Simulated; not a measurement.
**Ca₂AlH₁₀BrO₈: ¹⁷O NMR of the central transition**

Cell: a Materials Project structure (computed, not necessarily an observed phase), taken as it stands.

Space group P-1 (No. 2); a = 5.7763, b = 5.8218, c = 9.1147 Å, α = 89.83°, β = 71.79°, γ = 60.33°.

| site | Wyckoff | site symmetry | x | y | z |
| --- | --- | --- | --- | --- | --- |
| Ca | 2i | 1 | 0.6179 | 0.6912 | 0.0741 |
| Al | 1a | -1 | 0.0000 | 0.0000 | 0.0000 |
| H4 | 2i | 1 | 0.5165 | 0.2140 | 0.2181 |
| H5 | 2i | 1 | 0.0474 | 0.7339 | 0.2191 |
| H6 | 2i | 1 | 0.0016 | 0.2651 | 0.2181 |
| H10 | 2i | 1 | 0.2756 | 0.7397 | 0.4243 |
| H11 | 2i | 1 | 0.5593 | 0.7142 | 0.4249 |
| Br | 1g | -1 | 0.0000 | 0.5000 | 0.5000 |
| O15 | 2i | 1 | 0.6160 | 0.0930 | 0.1174 |
| O16 | 2i | 1 | 0.1730 | 0.7333 | 0.1187 |
| O17 | 2i | 1 | 0.9780 | 0.2898 | 0.1171 |
| O21 | 2i | 1 | 0.4249 | 0.7782 | 0.3688 |

One atom of each set is listed.

Level of theory: DFT, r2SCAN, plane waves and PAW, scalar-relativistic, 500 eV cutoff, Γ-centred 5×4×3 k-points, Fermi–Dirac smearing 0.02 eV.

¹⁷O has I = 5/2 and Q = -25.58 mb (Pyykkö 2018); at 18.8 T its Larmor frequency is ν₀ = 108.6 MHz. Only the quadrupole interaction is simulated: positions count from each site's isotropic chemical shift, and shift anisotropy, dipolar and J coupling are left out.

(1) What does the ¹⁷O spectrum (static powder) show for each site?

Answers

(1) 

```csv
site,first shell,C_Q (MHz),η,P_Q (MHz),δ_QIS (ppm),breadth (kHz)
O15,"1 H at 0.97 Å, 1 Al at 1.92 Å, angle 118°; also 2 Ca at 2.37–2.50 Å",-8.02,0.28,8.13,-33.6,23.2
O16,"1 H at 0.97 Å, 1 Al at 1.93 Å, angle 117°; also 2 Ca at 2.36–2.53 Å",-8.07,0.30,8.19,-34.1,23.7
O17,"1 H at 0.97 Å, 1 Al at 1.93 Å, angle 117°; also 2 Ca at 2.37–2.49 Å",-8.03,0.32,8.16,-33.9,23.8
O21,"2 H at 0.98 Å, angle 106°; also 1 Ca at 2.51 Å",9.79,0.74,10.7,-57.8,46.3
```

δ_QIS = −(ν_Q²/30ν₀²)[I(I+1) − 3/4](1 + η²/3) × 10⁶ ppm with ν_Q = 3|C_Q|/[2I(2I−1)]; it falls as 1/B₀² in ppm, and the breadth as 1/B₀ in kHz.

At O15, O16 and O17 V_zz points along the shorter of its two bonds, to H (within 4°) in each case. At O21 V_zz stands upright on the plane of its two bonds (within 4°).

The largest force is 0.6 eV/Å, so the atoms aren't at the calculated equilibrium and relaxing them would move these values.

Timing: a run of the calculation behind this (22 atoms in its input) took 41 s on one thread of Intel Xeon 6975P-C (Granite Rapids), with a peak memory of 1.3 GiB. Command: `dft run input.yaml --threads 1 --pin off --max-ram 2560MiB --backend cpu --events-out ev --progress --plain --runs-dir out`. The host was shared, and the program was a development build.
